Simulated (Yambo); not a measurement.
# CdS (Hawleyite) (F-43m) in Yambo: a series of runs, part 2 of 2

Yambo 5.3.0. The steps go on from the part before.

### Step 5. Optical spectrum, PBE

Input file optics5.in:

```
optics
chi
Chimod= "IP"
% BndsRnXd
 1 | 28 |
%
% LongDrXd
 1 | 0 | 0 |
%
% QpntsRXd
 1 | 1 |
%
% EnRngeXd
 0 | 15 | eV
%
% DmRngeXd
 0.2 | 0.2 | eV
%
ETStpsXd= 200
Gauge= "velocity"
```

Input file scf.in:

```
&CONTROL
  calculation = 'scf'
  prefix = 'pwscf'
  outdir = './tmp'
  pseudo_dir = './pseudo'
/
&SYSTEM
  ibrav = 0
  A = 4.12455385
  nat = 2
  ntyp = 2
  ecutwfc = 102
  nbnd = 20
  occupations = 'smearing'
  smearing = 'fd'
  degauss = 0.00367493
  force_symmorphic = .true.
/
&ELECTRONS
  conv_thr = 4d-10
  electron_maxstep = 120
  mixing_beta = 0.5
/
ATOMIC_SPECIES
Cd   112.4140 Cd.upf
S     32.0600 S.upf
CELL_PARAMETERS alat
   0.0000000000    0.7071067820    0.7071067820
   0.7071067820    0.0000000000    0.7071067820
   0.7071067820    0.7071067820    0.0000000000
ATOMIC_POSITIONS alat
Cd     0.0000000000    0.0000000000    0.0000000000
S      1.0606601730    1.0606601730    1.0606601730
K_POINTS automatic
14 14 14 0 0 0
```

Input file nscf.in:

```
&CONTROL
  calculation = 'nscf'
  prefix = 'pwscf'
  outdir = './tmp'
  pseudo_dir = './pseudo'
/
&SYSTEM
  ibrav = 0
  A = 4.12455385
  nat = 2
  ntyp = 2
  ecutwfc = 102
  nbnd = 38
  occupations = 'fixed'
  force_symmorphic = .true.
/
&ELECTRONS
  conv_thr = 1d-08
  diago_full_acc = .true.
  diago_thr_init = 1d-06
/
ATOMIC_SPECIES
Cd   112.4140 Cd.upf
S     32.0600 S.upf
CELL_PARAMETERS alat
   0.0000000000    0.7071067820    0.7071067820
   0.7071067820    0.0000000000    0.7071067820
   0.7071067820    0.7071067820    0.0000000000
ATOMIC_POSITIONS alat
Cd     0.0000000000    0.0000000000    0.0000000000
S      1.0606601730    1.0606601730    1.0606601730
K_POINTS automatic
14 14 14 0 0 0
```

Potentials or basis: PseudoDojo 0.4.1 SR PBE standard.

Started as:

```sh
OMP_NUM_THREADS=1 pw.x -in scf.in > scf.out
OMP_NUM_THREADS=1 pw.x -in nscf.in > nscf.out
cd tmp/pwscf.save; p2y; mv SAVE ../..; cd ../..
OMP_NUM_THREADS=1 yambo
OMP_NUM_THREADS=1 yambo -F optics5.in -J optics5 -C optics5_out
```

Yambo's report:

```text
[... sections 02.01 to 02.04 as in the set-up run ...]

  [02.05] Energies & Occupations
  ==============================

  [X] === General ===
  [X] Electronic Temperature                        :  0.000000  0.000000 [eV K]
  [X] Bosonic    Temperature                        :  0.000000  0.000000 [eV K]
  [X] Finite Temperature mode                       : no
  [X] El. density                                   :  0.52403E+24 [cm-3]
  [X] Fermi Level                                   :  6.979329 [eV]

  [X] === Gaps and Widths ===
  [X] Conduction Band Min                           :  1.145958 [eV]
  [X] Valence Band Max                              :  0.000000 [eV]
  [X] Filled Bands                                  :  13
  [X] Empty Bands                                   :   14   38
  [X] Direct Gap                                    :  1.145958 [eV]
  [X] Direct Gap localized at k                     :  1
  [X] Indirect Gap                                  :  1.145958 [eV]
  [X] Indirect Gap between kpts                     :  1  1
  [X] Last valence band width                       :  2.168009 [eV]
  [X] 1st conduction band width                     :  4.148671 [eV]

 [03] Transferred momenta grid and indexing
 ==========================================

 IBZ Q-points                                      :  104
 BZ  Q-points                                      :  2744

 K/Q-points units:
 rlu = crystal or reduced units; cc = cartesian coordinates; iku = interal k-units

 Q [  1]        [rlu]:  0.000000  0.000000  0.000000
 Q [  2]        [rlu]: -0.25257E-17 -0.25257E-17  0.71429E-01
 Q [  3]        [rlu]: -0.33467E-17 -0.33467E-17  0.14286
 Q [  4]        [rlu]: -0.16341E-16 -0.16341E-16  0.21429
 Q [  5]        [rlu]: -0.13512E-16 -0.13512E-16  0.28571
 Q [  6]        [rlu]:  0.10013E-16  0.37769E-16  0.35714
[... 42 lines left out ...]
 Q [ 49]        [rlu]: -0.38100E-17  0.35714      0.35714
 Q [ 50]        [rlu]: -0.82098E-18  0.35714      0.42857

 Remaining 54 points informations can be written running with -fatlog

 [WARNING] [Xd] User bands 1-28 break level degeneracy

 [04] Dipoles
 ============

  [04.01] Setup: observables and procedures
  =========================================

  [WF-Oscillators/G space/Transverse up loader] Normalization (few states)  min/max  :  0.33028E-17   1.0000

  [WR./optics5//ndb.dipoles]------------------------------------------------------
   Brillouin Zone Q/K grids (IBZ/BZ)                :   104  2744   104  2744
   RL vectors                                       :   7239 [WF]
   Fragmentation                                    : yes
   Electronic Temperature                           :  0.000000 [K]
   Bosonic    Temperature                           :  0.000000 [K]
   DIP band range                                   :   1  28
   DIP band range limits                            :  13  14
   DIP e/h energy range                             : -1.000000 -1.000000 [eV]
   RL vectors in the sum                            :   7239
   [r,Vnl] included                                 : yes
   Bands ordered                                    : yes
   Direct v evaluation                              : no
   Approach used                                    : G-space v
   Dipoles computed                                 : R V P [G-space]
   Wavefunctions                                    : Perdew, Burke & Ernzerhof(X)+Perdew, Burke & Ernzerhof(C)

  [WARNING] [r,Vnl^pseudo] included in position and velocity dipoles.

  [WARNING] In case H contains other non local terms, these are neglected

 [05] Optics
 ===========

 [X-CG] R(p) Tot o/o(of R):    15438   535080      100
```

o-optics5.eps_q1_ip:

```text
# Absorption @ Q(1):   1.00000000      0.00000000      0.00000000    [q->0 direction]
#
# [ X ] Hartree size                              :  1
# [GEN] GF Energies                               : Perdew, Burke & Ernzerhof(X)+Perdew, Burke & Ernzerhof(C)
# [GEN] Green`s Function                          : T-ordered
#
# [GEN] Gauge                                     : Velocity
# [GEN] [r,Vnl] included                          : yes
#
#    E[1] [eV]          Im(eps)            Re(eps)
#
        0.272114E-8        0.247351           6.345778
        0.075377           0.248012           6.348032
        0.150754           0.250022           6.354827
        0.226131           0.253472           6.366270
        0.301508           0.258524           6.382546
        0.376884           0.265435           6.403922
[... 192 lines left out ...]
        14.92462           0.823386          -0.164498
        15.00000           0.789645          -0.149427
#
```

What came out:

| Property | Result |
| --- | --- |
| Band gap on the k mesh, mean-field level | 1.15 eV, direct |
| Absorption peak | 5.80 eV |
| Electronic dielectric constant along the field | 6.35 |

Dielectric function (along the field direction of the input):
```csv
energy (eV),real part,imaginary part
0.30,6.38,0.26
1.06,6.84,0.63
1.81,6.73,1.43
2.56,6.70,1.88
3.39,7.38,3.12
4.15,5.55,4.83
4.90,5.87,4.46
5.65,5.61,7.78
6.48,2.05,6.91
7.24,0.59,6.84
7.99,-2.03,6.25
8.74,-2.17,3.37
9.57,-1.26,2.15
10.33,-0.67,1.78
11.08,-0.44,1.71
11.83,-0.63,1.45
12.66,-0.43,1.16
13.42,-0.17,0.92
14.17,0.00,1.09
15.00,-0.15,0.79
```

Caveat: independent-particle spectra lack excitons.

### Step 6. Overview

```csv
direction of the field or of q to 0,broadening,kernel,energy points,cutoff of the response matrix,other keys,gap on the mesh (eV)
x,0.1 eV,adiabatic LDA,200,3 Ry,-,1.15
x + y + z,0.1 eV,none (independent particles),300,-,-,1.15
x + y,0.2 eV,Hartree (RPA with local fields),300,2 Ry,-,1.15
x,0.2 eV,none (independent particles),200,-,"several, not listed",1.15
```

Alike in all rows: task optical spectrum; level PBE; potentials or basis PseudoDojo 0.4.1 SR PBE standard; no spin polarisation; cell as given; k mesh 14 × 14 × 14; cutoff (eV) 1388; smearing fixed.

Caveats: these spectra lack excitons (some runs); independent-particle spectra lack excitons (some runs); the LDA kernel is used on GGA states, which is inconsistent by a few percent (some runs).

Absolute energies hang on the potentials; compare differences alone.
